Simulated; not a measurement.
**Energy ranking of AlGaAs2 structures**

Level of theory: DFT PBE, scalar-relativistic, plane waves, PAW. All cells share a 420 eV cutoff and Γ-centred k meshes spaced at most 0.3 Å⁻¹ (0.19 for metals, 2π included).

Temperature and zero-point effects are left out. Only the structures computed here compete, so a lower one can exist. No run is spin-polarised.

```tsv
#	started from	space group	atoms	V (Å³/atom)	ΔE (meV/atom)	gap on mesh (eV)
1	database cell	R3m (No. 160)	4	23.6	0	0.68
2	chalcopyrite type	I-42d (No. 122)	8	23.6	1	0.99
```

The first two are tied within the noise. The first: Space group R3m (No. 160), trigonal, a = 4.057 Å, c = 19.865 Å. Around Al lie 4 As at 2.48 Å; around Ga lie 4 As at 2.49 Å; around As on Wyckoff site a (1 atom of the primitive cell) lie 1 Al at 2.48 Å and 3 Ga at 2.49 Å; As on Wyckoff site a (1 atom of the primitive cell) is coordinated by 3 Al at 2.48 Å and 1 Ga at 2.49 Å. Its energy against the elements is -0.416 eV/atom. Formation energies are uncorrected and refer to the lowest elemental structures computed at the same level.

```xyz
4
Lattice="2.0286 1.1712 6.6218 -2.0286 1.1712 6.6218 0.0000 -2.3425 6.6218" Properties=species:S:1:pos:R:3 pbc="T T T"
Al    0.0000    0.0000    0.0052
Ga    0.0000    0.0000    9.9300
As    0.0000    0.0000   17.3887
As    0.0000    0.0000    7.4406
```

The second: Space group I-42d (No. 122), tetragonal, a = 5.737 Å, c = 11.476 Å. Around Al lie 4 As at 2.48 Å; Ga has 4 As at 2.49 Å; As has 2 Al at 2.48 Å and 2 Ga at 2.49 Å.

Timing: 9 of the runs behind this needed 1.9 s to 4.7 min of wall time each (median 34 s), on 1 to 4 threads of Arm Neoverse V2 (where recorded). Launch command of the longest: `dft run input.yaml --threads 1 --pin off --max-ram 2560MiB --backend cpu --events-out ev --progress --plain --runs-dir out`. Some hosts were shared, and the program was a development build.
